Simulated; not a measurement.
Input and command of a calculation (plane waves; scalar-relativistic PAW potentials unless the input names others):

```yaml
crystal:
  lattice:
    - [0.0, 2.9439373071, 3.0336003723]
    - [2.9439373071, 0.0, 3.0336003723]
    - [2.9439373071, 2.9439373071, 0.0]
  atoms:
    - { symbol: Sn, position: [0.0, 0.0, 0.0] }
    - { symbol: Se, position: [0.5, 0.5, 0.5] }
basis:
  ecutwfc: 420
kpoints:
  mp_grid: { grid: [10, 10, 10] }
hamiltonian:
  xc: pbe
  dispersion: d3bj
  hubbard: { sites: [{ species: Sn, l: p, u_eff: 40.0 }] }
scf:
  occupations: { method: gaussian, width: 0.05 }
  max_iter: 60
output:
  forces: true
  eigenvalues: true
  stress: true
```

```bash
dft run input.yaml --threads 2 --pin off --max-ram 5120MiB --backend cpu --events-out ev --progress --plain --runs-dir out
```

Abridged log:
```
Basis set: ecut = 420 eV, 1007 PW (Γ), exchange–correlation on 60×60×60 points (8 copies of the dense FFT grid, shifted against one another)
Bands: 19, of which v1, the nominal top of the filled ones, is band 15 counted from 1 (14 counted from 0)
Symmetry: 16 space group operations
k-points: 102 of 1000
SCF iter   1: F=—  HF=-11474.056096 eV  |F-HF|=—  |Δ(HF+E_count)|=         —  Δρ=5.62e-2  dr2=2.48e0  ethr=3.10e-3  ⟨swp⟩=6.0  Hψ=9472  notcnv=0
SCF iter   2: F=—  HF=-11477.991765 eV  |F-HF|=—  |Δ(HF+E_count)|=    3.94e0  Δρ=2.68e-2  dr2=4.81e-1  ethr=3.10e-3  ⟨swp⟩=3.2  Hψ=4093  notcnv=0
SCF iter   3: F=—  HF=-11481.131363 eV  |F-HF|=—  |Δ(HF+E_count)|=    3.14e0  Δρ=6.83e-3  dr2=2.86e-2  ethr=1.60e-3  ⟨swp⟩=3.4  Hψ=5355  notcnv=0
SCF iter   4: F=—  HF=-11481.086463 eV  |F-HF|=—  |Δ(HF+E_count)|=   4.49e-2  Δρ=2.58e-3  dr2=5.62e-3  ethr=9.52e-5  ⟨swp⟩=3.1  Hψ=4865  notcnv=0  defer=1
SCF iter   5: F=—  HF=-11481.084511 eV  |F-HF|=—  |Δ(HF+E_count)|=   1.95e-3  Δρ=6.33e-4  dr2=2.60e-4  ethr=1.87e-5  ⟨swp⟩=3.6  Hψ=4039  notcnv=0
SCF iter   6: F=—  HF=-11481.084665 eV  |F-HF|=—  |Δ(HF+E_count)|=   1.53e-4  Δρ=1.07e-4  dr2=7.69e-6  ethr=8.67e-7  ⟨swp⟩=3.0  Hψ=3300  notcnv=0
SCF iter   7: F=—  HF=-11481.084686 eV  |F-HF|=—  |Δ(HF+E_count)|=   2.15e-5  Δρ=5.11e-5  dr2=2.31e-6  ethr=2.56e-8  ⟨swp⟩=3.8  Hψ=4094  notcnv=0
SCF iter   8: F=-11481.084687 eV  HF=-11481.084687 eV  |F-HF|=1.41e-8  |Δ(HF+E_count)|=   9.06e-7  Δρ=7.28e-6  dr2=2.98e-8  ethr=3.33e-10  ⟨swp⟩=6.3  Hψ=10823  notcnv=0
SCF 1 converged in 8 iterations: F = -11481.084687 eV  dr2 = 2.98e-8
SCF converged after 8 iterations
Free energy (F): -11481.084687 eV
Harris-Foulkes:  -11481.084687 eV  (|F-HF|=1.41e-8)
Internal energy: -11481.084687 eV  (E = F + TS)
E sigma→0 (E₀):  -11481.084687 eV
Fermi energy:    12.103329 eV
  E_disp       = -0.733833  (pairwise vdW)
--- Forces (eV/Å), atoms counted from 1 ---
  atom   1  Sn     0.00000000     0.00000000     0.00000000
  atom   2  Se     0.00000000     0.00000000     0.00000000
--- Stress (GPa, compression-positive) ---
       43.881865       0.000000       0.000000
        0.000000      43.881865       0.000000
        0.000000       0.000000      37.041125
  P = ⅓ Tr σ = 41.6016 GPa (416.016 kbar)
Occupation matrices written to <dir>
```

Problem. What is wrong with this input?

Solution. The fault is an enormous or negative U (hamiltonian.hubbard: not typed → {"sites": [{"species": "Sn", "l": "p", "u_eff": 40.0}]}, the first being the value of the sound run). Setting it back cures it. The run converged all the same, with an energy at zero smearing 6.9 eV/atom above the reference's (the Hamiltonian itself differs), pressure 41.60 GPa, largest force 0.000 eV/Å, gap on the mesh 1.50 eV, so convergence alone doesn't show that an input is right. A reference run from the same start on usual settings converged with pressure 0.97 GPa, largest force 0.000 eV/Å, gap on the mesh 0.40 eV.

Time: 8.4 s on 2 threads of AMD EPYC (Zen 3), with other jobs on the host, peak memory 0.47 GiB.